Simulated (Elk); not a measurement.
Runs of Elk 11.2.3 (patched build) on KI. It takes space group Fm-3m (No. 225, cubic). Conventional cell: a = 7.066 Å, b = 7.066 Å, c = 7.066 Å, α = 90.00°, β = 90.00°, γ = 90.00°. I (site symmetry m-3m) is surrounded by 6 K at 3.53 Å. K (site symmetry m-3m) has 6 I at 3.53 Å as nearest neighbours. 

```csv
task,level,potentials or basis,muffin-tin radii,gmaxvr,lmaxapw,nxlo,lorbcnd,rgkmax,gap on the mesh (eV),V0 of scaled cells (Å³/atom),B0 (GPa)
equation of state,PBE,APW+lo converged,"I 2.6, K 2.4 bohr",20,10,2,yes,10,-,(b),11
equation of state,PBEsol,APW+lo converged,"K 2.4, I 2.6 bohr",20,10,2,yes,10,-,43.01,(a)
band structure,TB-mBJ,APW+lo,"I 2.6, K 2.4 bohr",14,9,-,-,8,5.84,-,-
single point,PBE,APW+lo,"I 2.6, K 2.4 bohr",14,9,-,-,8,3.98,-,-
single point,PBE,APW+lo converged,"I 2.6, K 2.4 bohr",20,10,2,yes,10,3.97,-,-
band structure,PBEsol,APW+lo,"I 2.6, K 2.4 bohr",14,9,-,-,8,3.83,-,-
band structure,LDA,APW+lo,"I 2.6, K 2.4 bohr",14,9,-,-,8,3.61,-,-
```

Alike in all rows: no spin polarisation; cell as given; k mesh 7 × 7 × 7; smearing fermi-dirac 0.05 eV.

**Question.** Estimate the missing entries.

**Answer.** (a) 12; (b) 46.32.

Caveats: spin-orbit coupling is left out, which moves the levels of the heavy elements (some runs); an odd mesh through Γ misses points on the zone boundary, where band edges often lie (some runs); this is a model potential without an energy functional, so only levels have meaning (some runs).

A k mesh can miss the band edges, and the runs leave out spin-orbit coupling on I.

Not every run made on this cell is shown here.

Wall time of the runs with 2 atoms in the input: LDA band structure, 16 s on 4 threads; PBEsol band structure, 17 s on 4 threads; PBE single point (3 runs), 7.8 s to 3 min each on 4 threads; TB-mBJ band structure, 90 s on 4 threads; PBEsol equation of state, 6.5 min on 2 threads. They ran on various AMD EPYC and Arm Neoverse processors. Launch command of the longest: `OMP_NUM_THREADS=2 elk`. Each time covers all that its run computed. The hosts were shared with other jobs, which can slow a run.
